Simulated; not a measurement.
Input of a run:

input.yaml

```yaml
crystal:
  lattice:
    - [1.644982798, 0.9497312612, 5.3726182906]
    - [-1.644982798, 0.9497312612, 5.3726182906]
    - [0.0, -1.8994625224, 5.3726182906]
  atoms:
    - { symbol: Zr, position: [0.25093274, 0.25093274, 0.25093274] }
    - { symbol: Zr, position: [0.74906726, 0.74906726, 0.74906726] }
    - { symbol: "N", position: [0.5, 0.5, 0.5] }
    - { symbol: C, position: [0.0, 0.0, 0.0] }
hamiltonian:
  xc: pbesol
  pseudopotentials: { kind: paw }
  hubbard: { sites: [{ species: Zr, l: d, u_eff: 6.0 }] }
kpoints:
  mp_grid: { grid: [9, 9, 9] }
  band_path:
    path:
      - [[0.0, 0.0, 0.0], [0.5, 0.0, 0.0], [0.5, 0.1874990153, -0.1874990153]]
      - [[0.8125009847, 0.5, 0.1874990153], [0.5, 0.5, 0.5], [0.0, 0.0, 0.0], [0.3437495077, 0.0, -0.3437495077]]
      - [[0.6562504923, 0.3437495077, 0.0], [0.5, 0.5, 0.0], [0.6562504923, 0.6562504923, 0.1874990153], [0.5, 0.5, 0.5]]
      - [[0.5, 0.0, 0.0], [0.8125009847, 0.3437495077, 0.3437495077]]
    npoints: 14
scf:
  occupations: { method: fermi_dirac, width: 0.05 }
  n_extra_bands: 10
output:
  forces: true
  stress: true
  eigenvalues: true
  fatbands: false
```

Potentials or basis: built-in PAW.

Command:

```bash
$ dft run input.yaml --threads 2 --pin off --max-ram 5632MiB --backend cpu --events-out ev --progress --plain --runs-dir out
```

**Question.** What does it give for the pressure?

**Answer.** 2.1 GPa.

**Question.** What does it give for the largest force?

**Answer.** 0.076 eV/Å.

**Question.** Predict the band gap on the k mesh.

**Answer.** None (metal or under the smearing width).

Stress tensor (GPa, compression positive):
```
2.21 0.00 0.00
0.00 2.21 0.00
0.00 0.00 1.94
```

Caveat: U without spin polarisation on a metal has little footing; the PAW data sets come from PBE, with cores solved anew for the run's functional, which leaves a small shift of forces and pressure.

The PBEsol+U band structure behind this (4 atoms in its input) took 3.9 s on 2 threads of Intel Xeon 6975P-C (Granite Rapids), with a peak memory of 0.53 GiB. The host was shared, so the time is rough. The program was a development build.
